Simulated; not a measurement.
NbAs:

```
Nb As
1.0
    -1.72585    1.72585    5.84000
     1.72585   -1.72585    5.84000
     1.72585    1.72585   -5.84000
Nb As
2 2
Direct
  0.50000 0.00000 0.50000
  0.75000 0.75000 0.00000
  0.91600 0.41600 0.50000
  0.16600 0.16600 0.00000
```

Base run:

| Item | Value |
| --- | --- |
| Program | unnamed code |
| Functional | r2SCAN |
| Potentials or basis | all-electron LAPW, scalar-relativistic |
| Cutoff | 247 eV |
| Density cutoff | 987 eV |
| Basis error allowed | 0.002 eV/atom |
| k mesh | 11 × 11 × 11 |
| Occupations | fermi-dirac, width 0.05 eV |
| Spin | no spin polarisation |

Its results: pressure 1.9 GPa; largest force 0.280 eV/Å.

After a change of settings the same cell gave: pressure -5.5 GPa; largest force 0.275 eV/Å. Which change was it?
A. functional from r2SCAN to PBEsol; potentials or basis from all-electron LAPW, scalar-relativistic to all-electron PAW datasets made for the crystal
B. functional from r2SCAN to PBEsol
C. functional from r2SCAN to PBEsol; k mesh from 11 × 11 × 11 to 8 × 8 × 8
D. functional from r2SCAN to LDA

D.

Not every run made on this cell is shown here.

Run times: 13 timed runs behind this (inputs of 4 atoms) took 66 s to 4.2 min of wall time each (median 2.4 min), on 2 threads of Arm Neoverse V1 or Arm Neoverse V2. Among them: PBEsol band structure (4 runs), 66 s to 2.4 min each; r2SCAN band structure, 3.1 min. This isn't a like-for-like benchmark. The hosts were shared with other jobs. The program was a development build.
